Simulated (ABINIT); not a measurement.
# Si (Fd-3m) in ABINIT: a series of runs

The runs below take Si through relaxation of cell and atoms, single point, with PBE, LDA.

Everything below comes from runs of ABINIT 10.8.3 (patched build). Logs are shortened: lines on timing, memory, paths and dates and some standing lists are left out, and cuts for length are marked. The log counts tension as positive stress, the text compression.

## (1) The crystal as given

Symmetry: Fd-3m, No. 227, cubic system. The conventional cell has a = 5.444 Å, b = 5.444 Å, c = 5.444 Å, α = 90.00°, β = 90.00°, γ = 90.00°. Si (site symmetry -43m) is surrounded by 4 Si at 2.36 Å.

## (2) Relaxation of cell and atoms, PBE

run.abi

```
pp_dirpath "./"
pseudos "Si.upf"

acell 3*1.0
rprim
     0.0000000000     5.1435532945     5.1435532945
     5.1435532945     0.0000000000     5.1435532945
     5.1435532945     5.1435532945     0.0000000000
ntypat 1
znucl 14
natom 2
typat 1 1
chkprim 0
chksymtnons 0
tolsym 1.0e-6
xred
            1/2            1/2            1/2
            3/4            3/4            3/4

ecut 380.959407 eV
ecutsm 0.5

kptopt 1
ngkpt 6 6 6
nshiftk 1
shiftk 0.0 0.0 0.0

ixc 11

nband 8
occopt 3
tsmear 0.05 eV

nstep 80
tolvrs 1.0e-12

iomode 3
prteig 0
prtebands 0
prtwf 0
prtden 0

ionmov 2
optcell 2
ntime 50
tolmxf 2.0e-5
dilatmx 1.08
```

Potentials or basis: PseudoDojo NC SR PBE v0.4.1 standard.

Started as:

```
$ abinit run.abi > log 2>&1
```

run.abo:

```text
.Version 10.8.3 of ABINIT
 Symmetries : space group Fd -3 m (#227); Bravais cF (face-center cubic)
================================================================================
 Values of the parameters that define the memory need of the present run
     intxc =       0    ionmov =       2      iscf =       7    lmnmax =       6
     lnmax =       6     mgfft =      30  mpssoang =       3    mqgrid =    3001
     natom =       2  nloc_mem =       1    nspden =       1   nspinor =       1
    nsppol =       1      nsym =      48    n1xccc =    2501    ntypat =       1
    occopt =       3   xclevel =       2
       mpw =         881          nfft =       27000          nkpt =          16
================================================================================
================================================================================

--------------------------------------------------------------------------------
------------- Echo of variables that govern the present computation ------------
--------------------------------------------------------------------------------
 -outvars: echo values of preprocessed input variables --------
            acell      1.0000000000E+00  1.0000000000E+00  1.0000000000E+00 Bohr
              amu      2.80855000E+01
          chkprim           0
      chksymtnons           0
          dilatmx      1.08000000E+00
             ecut      1.40000000E+01 Hartree
           ecutsm      5.00000000E-01 Hartree
           ionmov           2
              ixc          11
         kptrlatt        6    0    0      0    6    0      0    0    6
          kptrlen      4.36444970E+01
            natom           2
            nband           8
            ngfft          30      30      30
             nkpt          16
            nstep          80
             nsym          48
            ntime          50
           ntypat           1
           occopt           3
          optcell           2
           prtden           0
        prtebands           0
           prteig           0
            prtwf           0
            rprim      0.0000000000E+00  5.1435532945E+00  5.1435532945E+00
                       5.1435532945E+00  0.0000000000E+00  5.1435532945E+00
                       5.1435532945E+00  5.1435532945E+00  0.0000000000E+00
          spgroup         227
           tolmxf      2.00000000E-05
           tolsym      1.00000000E-06
           tolvrs      1.00000000E-12
           tsmear      1.83746611E-03 Hartree
            typat      1  1
           xangst      2.7218511847E+00  2.7218511847E+00  2.7218511847E+00
                       4.0827767770E+00  4.0827767770E+00  4.0827767770E+00
            xcart      5.1435532945E+00  5.1435532945E+00  5.1435532945E+00
                       7.7153299418E+00  7.7153299418E+00  7.7153299418E+00
             xred      5.0000000000E-01  5.0000000000E-01  5.0000000000E-01
                       7.5000000000E-01  7.5000000000E-01  7.5000000000E-01
            znucl       14.00000

================================================================================

 chkinp: Checking input parameters for consistency.

================================================================================
== DATASET  1 ==================================================================

--- !DatasetInfo
iteration_state: {dtset: 1, }
dimensions: {natom: 2, nkpt: 16, mband: 8, nsppol: 1, nspinor: 1, nspden: 1, mpw: 881, }
cutoff_energies: {ecut:  14.0, pawecutdg:  -1.0, }
electrons: {nelect:   8.00000000E+00, charge:   0.00000000E+00, occopt:   3.00000000E+00, tsmear:   1.83746611E-03, }
meta: {optdriver: 0, ionmov: 2, optcell: 2, iscf: 7, paral_kgb: 0, }
...

 Exchange-correlation functional for the present dataset will be:
  GGA: Perdew-Burke-Ernzerhof functional - ixc=11
  J.P.Perdew, K.Burke, M.Ernzerhof, PRL 77, 3865 (1996)

 Real(R)+Recip(G) space primitive vectors, cartesian coordinates (Bohr,Bohr^-1):
 R(1)=  0.0000000  5.1435533  5.1435533  G(1)= -0.0972091  0.0972091  0.0972091
 R(2)=  5.1435533  0.0000000  5.1435533  G(2)=  0.0972091 -0.0972091  0.0972091
 R(3)=  5.1435533  5.1435533  0.0000000  G(3)=  0.0972091  0.0972091 -0.0972091
 Unit cell volume ucvol=  2.7215714E+02 bohr^3
 Angles (23,13,12)=  6.00000000E+01  6.00000000E+01  6.00000000E+01 degrees

 getcut: wavevector=  0.0000  0.0000  0.0000  ngfft=  30  30  30
         ecut(hartree)=     16.330   => boxcut(ratio)=   2.26972

 getcut : COMMENT -
  Note that boxcut > 2.2 ; recall that boxcut=Gcut(box)/Gcut(sphere) = 2
  is sufficient for exact treatment of convolution.
  Such a large boxcut is a waste : you could raise ecut
  e.g. ecut=   21.030995 Hartrees makes boxcut=2

--- Pseudopotential description ------------------------------------------------
- pspini: atom type   1  psp file is ./Si.upf
  14.00000   4.00000  171031                  znucl, zion, pspdat
12 -101130 2 -1 1510                          pspcod,pspxc,lmax,lloc,mmax
     nproj     2     2     2

   1.49491450E+02                                ecore*ucvol(ha*bohr**3)
--------------------------------------------------------------------------------

================================================================================

=== [ionmov= 2] Broyden-Fletcher-Goldfarb-Shanno method (forces)
================================================================================

--- Iteration: ( 1/50) Internal Cycle: (1/1)
--------------------------------------------------------------------------------

---SELF-CONSISTENT-FIELD CONVERGENCE--------------------------------------------

--- !BeginCycle
iteration_state: {dtset: 1, itime: 1, icycle: 1, }
solver: {iscf: 7, nstep: 80, nline: 4, wfoptalg: 0, }
tolerances: {tolvrs: 1.00E-12, }
...

     iter   Etot(hartree)      deltaE(h)  residm     vres2
 ETOT  1  -8.4566613503991    -8.457E+00 1.525E-02 6.451E+00
 ETOT  2  -8.4614034212650    -4.742E-03 4.832E-04 1.824E-01
 ETOT  3  -8.4614475468983    -4.413E-05 3.007E-03 2.641E-03
 ETOT  4  -8.4614479204860    -3.736E-07 1.705E-04 1.372E-04
 ETOT  5  -8.4614479346998    -1.421E-08 2.596E-04 1.428E-06
 ETOT  6  -8.4614479347867    -8.687E-11 5.290E-05 1.046E-08
 ETOT  7  -8.4614479347870    -3.233E-13 1.286E-04 5.501E-11
 ETOT  8  -8.4614479347870    -7.105E-15 4.194E-05 3.913E-13
[... 336 lines left out ...]
 Gradient of E wrt nuclear positions in reduced coordinates (gred)
  0.00000000000000E+00  0.00000000000000E+00  0.00000000000000E+00
  0.00000000000000E+00  0.00000000000000E+00  0.00000000000000E+00
 Scale of Primitive Cell (acell) [bohr]
  7.31021328646582E+00  7.31021328646582E+00  7.31021328646582E+00
 Real space primitive translations (rprimd) [bohr]
  0.00000000000000E+00  5.16910138677998E+00  5.16910138677998E+00
  5.16910138677998E+00  0.00000000000000E+00  5.16910138677998E+00
  5.16910138677998E+00  5.16910138677998E+00  0.00000000000000E+00
 Unitary Cell Volume (ucvol) [Bohr^3]=  2.76232737389996E+02
 Angles (23,13,12)= [degrees]
  6.00000000000000E+01  6.00000000000000E+01  6.00000000000000E+01
 Lengths [Bohr]
  7.31021328646582E+00  7.31021328646582E+00  7.31021328646582E+00
 Stress tensor in cartesian coordinates (strten) [Ha/bohr^3]
 -7.97556249255288E-09  0.00000000000000E+00  0.00000000000000E+00
  0.00000000000000E+00 -7.97556249255288E-09  0.00000000000000E+00
  0.00000000000000E+00  0.00000000000000E+00 -7.97556249211920E-09
 Total energy (etotal) [Ha]= -8.46154067603561E+00

 Difference of energy with previous step (new-old):
           Absolute (Ha)=-1.81930E-08
           Relative     =-2.15008E-09

 At Broyd/MD step   4, gradients are converged :
  max grad (force/stress) = 7.9756E-07 < tolmxf= 2.0000E-05 ha/bohr (free atoms)

================================================================================

 ----iterations are completed or convergence reached----

 Mean square residual over all n,k,spin=   53.596E-13; max=  43.378E-11
 reduced coordinates (array xred) for    2 atoms
       0.500000000000      0.500000000000      0.500000000000
       0.750000000000      0.750000000000      0.750000000000
 rms dE/dt=  0.0000E+00; max dE/dt=  0.0000E+00; dE/dt below (all hartree)
    1       0.000000000000      0.000000000000      0.000000000000
    2       0.000000000000      0.000000000000      0.000000000000

 cartesian coordinates (angstrom) at end:
    1      2.73537065287535     2.73537065287535     2.73537065287535
    2      4.10305597931303     4.10305597931303     4.10305597931303

 cartesian forces (hartree/bohr) at end:
    1     -0.00000000000000    -0.00000000000000    -0.00000000000000
    2     -0.00000000000000    -0.00000000000000    -0.00000000000000
 frms,max,avg= 0.0000000E+00 0.0000000E+00   0.000E+00  0.000E+00  0.000E+00 h/b

 cartesian forces (eV/Angstrom) at end:
    1     -0.00000000000000    -0.00000000000000    -0.00000000000000
    2     -0.00000000000000    -0.00000000000000    -0.00000000000000
 frms,max,avg= 0.0000000E+00 0.0000000E+00   0.000E+00  0.000E+00  0.000E+00 e/A
 length scales=  7.310213286466  7.310213286466  7.310213286466 bohr
              =  3.868398275414  3.868398275414  3.868398275414 angstroms
 Fermi (or HOMO) energy (hartree) =   0.16577   Average Vxc (hartree)=  -0.33818
 Eigenvalues (hartree) for nkpt=  16  k points:
 kpt#   1, nband=  8, wtk=  0.00463, kpt=  0.0000  0.0000  0.0000 (reduced coord)
  -0.28104    0.15323    0.15323    0.15323    0.24676    0.24676    0.24676    0.26686
      occupation numbers for kpt#   1
   2.00000    1.99783    1.99783    1.99783    0.00000    0.00000    0.00000    0.00000
 prteigrs : prtvol=0 or 1, do not print more k-points.

--- !EnergyTerms
iteration_state     : {dtset: 1, itime: 4, icycle: 1, }
comment             : Components of total free energy in Hartree
kinetic             :  3.04473571531223E+00
hartree             :  5.59414023538321E-01
xc                  : -3.08054044567114E+00
Ewald energy        : -8.33691992642065E+00
psp_core            :  5.41179337320097E-01
local_psp           : -2.33645026963612E+00
non_local_psp       :  1.14704183508855E+00
internal            : -8.46153973046870E+00
'-kT*entropy'       : -9.45566906212479E-07
total_energy        : -8.46154067603561E+00
total_energy_eV     : -2.30250251571684E+02
band_energy         : -2.45257832730009E-01
...

 Cartesian components of stress tensor (hartree/bohr^3)
  sigma(1 1)= -7.97556249E-09  sigma(3 2)=  0.00000000E+00
  sigma(2 2)= -7.97556249E-09  sigma(3 1)=  0.00000000E+00
  sigma(3 3)= -7.97556249E-09  sigma(2 1)=  0.00000000E+00

-Cartesian components of stress tensor (GPa)         [Pressure=  2.3465E-04 GPa]
- sigma(1 1)= -2.34649150E-04  sigma(3 2)=  0.00000000E+00
- sigma(2 2)= -2.34649150E-04  sigma(3 1)=  0.00000000E+00
- sigma(3 3)= -2.34649150E-04  sigma(2 1)=  0.00000000E+00

== END DATASET(S) ==============================================================
================================================================================

 -outvars: echo values of variables after computation  --------
            acell      7.3102132865E+00  7.3102132865E+00  7.3102132865E+00 Bohr
           etotal     -8.4615406760E+00
            fcart     -0.0000000000E+00 -0.0000000000E+00 -0.0000000000E+00
                      -0.0000000000E+00 -0.0000000000E+00 -0.0000000000E+00
            rprim      0.0000000000E+00  7.0710678119E-01  7.0710678119E-01
                       7.0710678119E-01  0.0000000000E+00  7.0710678119E-01
                       7.0710678119E-01  7.0710678119E-01  0.0000000000E+00
           strten     -7.9755624926E-09 -7.9755624926E-09 -7.9755624921E-09
                       0.0000000000E+00  0.0000000000E+00  0.0000000000E+00
           xangst      2.7353706529E+00  2.7353706529E+00  2.7353706529E+00
                       4.1030559793E+00  4.1030559793E+00  4.1030559793E+00
             xred      5.0000000000E-01  5.0000000000E-01  5.0000000000E-01
                       7.5000000000E-01  7.5000000000E-01  7.5000000000E-01
 Calculation completed.
```

It took 8.4 s on 1 thread of Intel Xeon Platinum 8488C (Sapphire Rapids), shared host; peak memory 0.06 GiB.

Results:

| Property | Result |
| --- | --- |
| Free energy | -230.2503 eV |
| Relaxed volume | 20.47 Å³/atom |
| Relaxed cell | a = 3.868 Å, b = 3.868 Å, c = 3.868 Å, α = 60.00°, β = 60.00°, γ = 60.00° |
| Space group after relaxing (to 0.05 Å) | Fd-3m (No. 227) |
| Energy gained by relaxing | 1.3 meV/atom |
| Ionic steps | 4 |
| Pressure after relaxing | 0.0 GPa |
| Band gap on the k mesh | 0.75 eV, indirect (least direct gap 2.55 eV) |

Step by step:
| step | energy change (eV) | largest force (eV/Å) | pressure (GPa) | volume (Å³) |
| --- | --- | --- | --- | --- |
| 1 | 0.0000 | 0.0000 | 1.36 | 40.33 |
| 2 | -0.0012 | 0.0000 | 0.97 | 40.50 |
| 3 | -0.0025 | 0.0000 | 0.02 | 40.92 |
| 4 | -0.0025 | 0.0000 | 0.00 | 40.93 |

Final structure:
```cif
data_structure
_symmetry_space_group_name_H-M 'P 1'
_symmetry_Int_Tables_number 1
_cell_length_a 3.8684
_cell_length_b 3.8684
_cell_length_c 3.8684
_cell_angle_alpha 60.000
_cell_angle_beta 60.000
_cell_angle_gamma 60.000
_cell_volume 40.93
loop_
_atom_site_label
_atom_site_type_symbol
_atom_site_fract_x
_atom_site_fract_y
_atom_site_fract_z
_atom_site_occupancy
Si1 Si 0.50000 0.50000 0.50000 1
Si2 Si 0.75000 0.75000 0.75000 1
```

A k mesh can miss the band edges. A hybrid or GW would open this gap; PBE tends to underestimate it.

## (3) Single point, PBE (cell relaxed)

run.abi

```
# Pseudopotentials
pp_dirpath "./"
pseudos "Si.upf"

# Structure
acell 3.8683982713 3.8683982713 3.8683982713 Angstrom
rprim
     0.0000000000     0.7071067812     0.7071067812
     0.7071067812     0.0000000000     0.7071067812
     0.7071067812     0.7071067812     0.0000000000
ntypat 1
znucl 14
natom 2
typat 1 1
xred
     0.5000000000     0.5000000000     0.5000000000
     0.7500000000     0.7500000000     0.7500000000
chkprim 0
chksymtnons 0
tolsym 1.0e-6

# Plane-wave basis
ecut 14.0

# k points
kptopt 1
ngkpt 6 6 6
nshiftk 1
shiftk 0.0 0.0 0.0

# Exchange and correlation
ixc 11

# Bands and occupations
nband 8
occopt 3
tsmear 0.05 eV

# SCF cycle
nstep 100
tolvrs 1.0e-10

# Output
iomode 3
prtwf 0
prteig 0
prtebands 0
enunit 1
prtden 1
prtvha 1
prtvclmb 1
prtpot 1
prtelf 1
```

Potentials or basis: PseudoDojo NC SR PBE v0.4.1 standard.

Started as:

```
$ abinit run.abi > log 2>&1
```

It took 2.6 s on 1 thread of Intel Xeon Platinum 8488C (Sapphire Rapids), shared host; peak memory 0.07 GiB.

It converged, with:

* Free energy: -230.2507 eV
* Pressure: -0.1 GPa
* Band gap on the k mesh: 0.75 eV, indirect (least direct gap 2.55 eV)
* Valence electrons inside the program's atomic spheres: Si 1.81, 1.76 (radii [1.0584] Å)

Levels at points of the mesh, in eV from the valence-band top:
```
           k point  band 1  band 2  band 3  band 4  band 5  band 6  band 7  band 8
(0.00, 0.00, 0.00)  -11.82    0.00    0.00    0.00    2.55    2.55    2.55    3.09
(0.50, 0.00, 0.00)   -9.54   -6.87   -1.18   -1.18    1.45    3.35    3.35    7.70
(0.50, 0.50, 0.00)   -7.75   -7.75   -2.80   -2.80    0.75    0.75    9.90    9.90
```

## (4) Relaxation of cell and atoms, LDA

run.abi

```
# Pseudopotentials
pp_dirpath "./"
pseudos "Si.upf"

# Structure
acell 3.8492788627 3.8492788627 3.8492788627 Angstrom
rprim
     0.0000000000     0.7071067812     0.7071067812
     0.7071067812     0.0000000000     0.7071067812
     0.7071067812     0.7071067812     0.0000000000
ntypat 1
znucl 14
natom 2
typat 1 1
chkprim 0
chksymtnons 0
tolsym 1.0e-6
xred
            1/2            1/2            1/2
            3/4            3/4            3/4

# Plane-wave basis
ecut 16.0
ecutsm 0.5

# k points
kptopt 1
ngkpt 6 6 6
nshiftk 1
shiftk 0.0 0.0 0.0

# Exchange and correlation
ixc 7

# Bands and occupations
nband 8
occopt 3
tsmear 0.05 eV

# SCF cycle
nstep 80
tolvrs 1.0e-12

# Output
iomode 3
prteig 0
prtebands 0
prtwf 0
prtden 0

# Relaxation
ionmov 2
optcell 2
ntime 50
tolmxf 2.0e-5
dilatmx 1.08
```

Potentials or basis: PseudoDojo NC SR LDA v0.4.1 standard.

Started as:

```
$ abinit run.abi > log 2>&1
```

run.abo:

```text
.Version 10.8.3 of ABINIT
 Symmetries : space group Fd -3 m (#227); Bravais cF (face-center cubic)
================================================================================
 Values of the parameters that define the memory need of the present run
     intxc =       0    ionmov =       2      iscf =       7    lmnmax =       6
     lnmax =       6     mgfft =      30  mpssoang =       3    mqgrid =    3001
     natom =       2  nloc_mem =       1    nspden =       1   nspinor =       1
    nsppol =       1      nsym =      48    n1xccc =    2501    ntypat =       1
    occopt =       3   xclevel =       1
       mpw =        1063          nfft =       27000          nkpt =          16
================================================================================
================================================================================

--------------------------------------------------------------------------------
------------- Echo of variables that govern the present computation ------------
[... 527 lines left out ...]
- sigma(3 3)=  1.59501029E-03  sigma(2 1)=  0.00000000E+00

== END DATASET(S) ==============================================================
================================================================================

 -outvars: echo values of variables after computation  --------
            acell      7.2099076044E+00  7.2099076044E+00  7.2099076044E+00 Bohr
           etotal     -8.5244095270E+00
            fcart     -0.0000000000E+00 -0.0000000000E+00 -0.0000000000E+00
                      -0.0000000000E+00 -0.0000000000E+00 -0.0000000000E+00
            rprim      0.0000000000E+00  7.0710678119E-01  7.0710678119E-01
                       7.0710678119E-01  0.0000000000E+00  7.0710678119E-01
                       7.0710678119E-01  7.0710678119E-01  0.0000000000E+00
           strten      5.4213297837E-08  5.4213297837E-08  5.4213297836E-08
                       0.0000000000E+00  0.0000000000E+00  0.0000000000E+00
           xangst      2.6978377919E+00  2.6978377919E+00  2.6978377919E+00
                       4.0467566879E+00  4.0467566879E+00  4.0467566879E+00
             xred      5.0000000000E-01  5.0000000000E-01  5.0000000000E-01
                       7.5000000000E-01  7.5000000000E-01  7.5000000000E-01
 Calculation completed.
```

Run time: 5.6 s. Hardware: 1 thread of AMD EPYC 9R45 (Zen 5), shared host; peak memory 0.06 GiB.

What came out:

```yaml
Free_energy: -231.9610 eV
Relaxed_volume: 19.64 Å³/atom
Relaxed_cell: a = 3.815 Å, b = 3.815 Å, c = 3.815 Å, α = 60.00°, β = 60.00°, γ = 60.00°
Space_group_after_relaxing_to_0.05_Å: Fd-3m (No. 227)
Energy_gained_by_relaxing: 4.1 meV/atom
Ionic_steps: 4
Pressure_after_relaxing: 0.0 GPa
Band_gap_on_the_k_mesh: 0.58 eV, indirect (least direct gap 2.54 eV)
```

Step by step:
| step | energy change (eV) | largest force (eV/Å) | pressure (GPa) | volume (Å³) |
| --- | --- | --- | --- | --- |
| 1 | 0.0000 | 0.0000 | -2.43 | 40.33 |
| 2 | -0.0039 | 0.0000 | -1.78 | 40.03 |
| 3 | -0.0082 | 0.0000 | 0.07 | 39.24 |
| 4 | -0.0082 | 0.0000 | 0.00 | 39.27 |

Final structure:
```
Si
1.0
     0.00000    2.69784    2.69784
     2.69784    0.00000    2.69784
     2.69784    2.69784    0.00000
Si
2
Direct
  0.50000 0.50000 0.50000
  0.75000 0.75000 0.75000
```

A k mesh can miss the band edges. Expect the measured gap to be larger: semilocal functionals such as LDA lack the derivative discontinuity.

## (5) Overview

```tsv
task	level	potentials or basis	cell	cutoff (eV)	cell freedom (optcell)	optimiser (ionmov)	cutoff smearing ecutsm (Ha)	force stop (Ha/bohr)	gap on the mesh (eV)	pressure (GPa)	relaxed volume (Å³/atom)
relaxation of cell and atoms	PBE	PseudoDojo NC SR PBE v0.4.1 standard	relaxed	381	2	2	0.5	2e-05	0.75	0.0	20.47
single point	PBE	PseudoDojo NC SR PBE v0.4.1 standard	cell relaxed	381	-	-	-	-	0.75	-0.1	-
relaxation of cell and atoms	LDA	PseudoDojo NC SR LDA v0.4.1 standard	relaxed	435	2	2	0.5	2e-05	0.58	0.0	19.64
```

Alike in all rows: no spin polarisation; k mesh 6 × 6 × 6; smearing fermi-dirac 0.05 eV.

Total energies depend on the potentials used, so only differences within one code and one set of settings carry meaning.
